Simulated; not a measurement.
Write the native input for the program that does the following.

```
Task                : phonons
Functional          : PBEsol
Potentials or basis : all-electron LAPW, scalar-relativistic
Cutoff              : 455 eV (chosen from the basis error)
Basis error allowed : 0.002 eV/atom
k mesh              : 10 × 10 × 5
Occupations         : fermi-dirac, width 0.05 eV
Spin                : no spin polarisation
```

CuO (Tenorite):

```
Cu O
1.0
     2.34465   -1.71340    0.00000
     2.34465    1.71340    0.00000
    -0.86055    0.00000    5.05944
Cu O
2 2
Direct
  0.49680 0.00320 0.50000
  0.00320 0.49680 0.00000
  0.40560 0.57140 0.75370
  0.57140 0.40560 0.25370
```

One way to write it, as run:

input.yaml

```yaml
crystal:
  lattice:
    - [2.34465, -1.7134, 0.0]
    - [2.34465, 1.7134, 0.0]
    - [-0.8605543552, 0.0, 5.0594363927]
  atoms:
    - { symbol: Cu, position: [0.4968, 0.0032, 0.5] }
    - { symbol: Cu, position: [0.0032, 0.4968, 0.0] }
    - { symbol: O, position: [0.4056, 0.5714, 0.7537] }
    - { symbol: O, position: [0.5714, 0.4056, 0.2537] }
kpoints:
  mp_grid: { grid: [10, 10, 5] }
scf:
  occupations: { method: fermi_dirac, width: 0.05 }
hamiltonian:
  xc: pbesol
  pseudopotentials: { kind: all_electron, lapw: { basis_error: 0.002 } }
output: {}
phonons:
  method: fd
  supercell: [1, 1, 1]
```

Potentials or basis: all-electron LAPW, scalar-relativistic.

Run with:

```console
$ dft run input.yaml --threads 2 --pin off --max-ram 8192MiB --backend cpu --events-out ev --progress --plain --runs-dir out
```

Results of the run:

| Quantity | Value |
| --- | --- |
| Largest force | 0.757 eV/Å |
| Band gap on the k mesh | none (metal or under the smearing width) |
| Highest phonon frequency at Γ | 494 cm⁻¹ |

Caveat: a metal's response needs a denser mesh; the run has no spin polarisation; semilocal functionals often make such compounds metallic where correlation or magnetic order opens a gap, which also shifts bond lengths.

Wall time 24 min on 2 threads of AMD EPYC 7R43 64-Core Processor (Zen 3) (shared host), peak memory 1.3 GiB.
